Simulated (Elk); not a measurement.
## Co under changes of volume

One of the cells (10.688 Å³/atom); the others are scaled copies at fixed shape and fractional positions:

```
Co
1.0
     2.47056    0.00000    0.00000
    -1.23528    2.13957    0.00000
     0.00000    0.00000    8.08823
Co
4
Direct
  0.66667 0.33333 0.75000
  0.00000 0.00000 0.50000
  0.33333 0.66667 0.25000
  0.00000 0.00000 0.00000
```

```yaml
Program: Elk 11.2.3 (patched build)
Functional: PBEsol
Potentials_or_basis: APW+lo converged
rgkmax: 10
k_mesh: 12 × 12 × 4
Occupations: fermi-dirac, width 0.05 eV
Spin: collinear spin, ferromagnetic start
Seed_fields_in_the_spheres: "[2.0, 2.0, 2.0, 2.0] a.u."
```

```tsv
volume (Å³/atom)	energy over the lowest point (meV/atom)	moment (μB per cell)
10.047	8.60	6.21
10.261	?	?
10.475	0.00	6.46
10.688	4.97	6.57
10.902	15.52	6.65
11.116	31.18	6.71
```

Question: What does the run at 10.261 Å³/atom give?

Answer: Energy over the lowest point 0.97 meV/atom; moment 6.33 μB per cell.

Worked out: A Birch-Murnaghan fit of order 3 (a polynomial in V^(-2/3)) to the other rows has its minimum at 10.40 Å³/atom with B0 = V·E''(V) = 226 GPa and B' = 3.0 at fixed shape and positions, which overstates the stiffness. It gives 1.02 meV/atom at 10.261 Å³/atom, against the run's 0.97. A parabola through the other rows of the moment, of slope 0.6 μB per Å³/atom there, gives 6.35 μB, against the run's 6.33.

Energies are extrapolated to zero smearing.

Caveats: no other magnetic states were tried; some core charge leaks from the spheres.

Cost: 6 timed runs behind this (PBEsol equation of state; inputs of 4 atoms) took 8.1 to 8.4 min of wall time each (median 8.3 min), on 8 threads of Arm Neoverse V2. Launch command: `OMP_NUM_THREADS=8 elk`. The hosts were shared with other jobs, which can slow a run.
